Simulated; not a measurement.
Charge transition levels of the O on the S site in BeS, term by term

All numbers below come from DFT PBE, scalar-relativistic, plane waves, PAW. Run with 420 eV cutoff, 2×2×2 k-mesh, shifted by half a step, Gaussian smearing of 0.01 eV, collinear spin in charge +1, -1 alone.

Host crystal, relaxed:

```
CELL_PARAMETERS angstrom
0.00000 2.43806 2.43806
2.43806 0.00000 2.43806
2.43806 2.43806 0.00000
ATOMIC_POSITIONS crystal
Be 0.00000 0.00000 0.00000
S 0.75000 0.75000 0.75000
```

The O on the S site was set at (0.750, 0.750, 0.750) of the host cell, in a supercell of 32 sites (464 Å³), relaxed at fixed cell in each charge q. The host's Kohn–Sham gap is 3.15 eV and its static dielectric constant 7.3 (mean). For each charge: the supercell's free energy over the neutral one with q electrons exchanged at the valence band top, F(q) − F(0) + qE_v; the image-charge term; and the term that aligns the potential far from the defect with the host's.

| q | F(q) − F(0) + qE_v (eV) | image charge (eV) | alignment (eV) |
| --- | --- | --- | --- |
| +1 | 0.653 | 0.369 | -0.440 |
| 0 | 0.000 | 0.000 | 0.000 |
| -1 | 3.289 | 0.369 | 0.074 |

Problem. Add the terms and find the levels between neighbouring charges, ε(q/q′) = [A(q′) − A(q)]/(q − q′), with and without the two corrections.

Solution. A(q): 0.583 eV for +1, 0.000 eV for 0, 3.732 eV for -1.
```tsv
level	corrected (eV over E_v)	uncorrected (eV)
(+1/0)	-0.58	-0.65
(0/-1)	3.73	3.29
```

As a check, a point charge in a simple cubic cell of this volume has q²αe²/(2εL) = 0.362 q² eV (e² = 14.40 eV Å, α = 2.837, L = 7.74 Å); the shape of the real cell can change it somewhat. The term grows as q², so it pushes donor levels down and acceptor levels up. The program doubts the alignment for q = +1, -1, so levels beside it are uncertain by about that term.

Problem. Which of these charges is lowest with the Fermi level at the valence band top, at mid-gap and at the conduction band bottom?

Solution. The line A(q) + qE_F that lies lowest gives the charge: 0 at E_F = 0.00 eV, 0 at E_F = 1.57 eV, 0 at E_F = 3.15 eV. (+1/0) and (0/-1) fall outside this Kohn–Sham gap, so the change of charge isn't reached within it; the real gap is usually wider and may hold a localised level, while a level that comes from a carrier in the host's bands only marks the band edge and moves with it. In charge +1, -1 the cell has partly filled levels, from a carrier spread over the host's bands, a defect level that the small cell broadens into a band, or a degenerate defect level that the symmetric start can't split, so the levels beside it are doubtful. In charge +1 the extra carrier may sit in the host's bands, sampled away from their edge; a term of -0.58 eV would put the level beside it at that edge (it also undoes corrections that don't apply to a spread carrier) and isn't included above. In charge -1 the extra carrier may sit in the host's bands, sampled away from their edge; a term of -0.59 eV would put the level beside it at that edge (it also undoes corrections that don't apply to a spread carrier) and isn't included above. Charges beyond those computed could lie lower near the band edges.

Problem. The neutral defect forms at -1.65 eV with atoms taken from and returned to the elements. What are the formation energies at those three Fermi levels, and what share of sites would hold the defect at 1200 K with E_F at mid-gap, if the host still stood at that temperature?

Solution. E_f = E_f(0) + A(q) + qE_F = -1.65, -1.65, -1.65 eV. With E_f this low the dilute formula fails: it would go in as a solid solution, not as isolated defects, or these chemical potentials lie outside the host's range of stability. Both elements stand at their elemental potentials, a limit that the host or competing compounds often put out of reach. The small cell and the narrow Kohn–Sham gap leave errors of tenths of an eV or more.

Run times: 7 of the runs behind this (inputs of 2 to 32 atoms) took 4 to 39 s of wall time each (median 23 s), on 1 to 10 threads of Arm Neoverse V1 or Intel Xeon Platinum 8259CL (Skylake/Cascade Lake), where recorded. For example: PBE single point, 4.5 s on 4 threads; PBE relaxation (3 runs), 21 to 32 s each on 4 threads. This isn't a like-for-like benchmark. Some machines were shared, so the times are rough. The program was a development build.
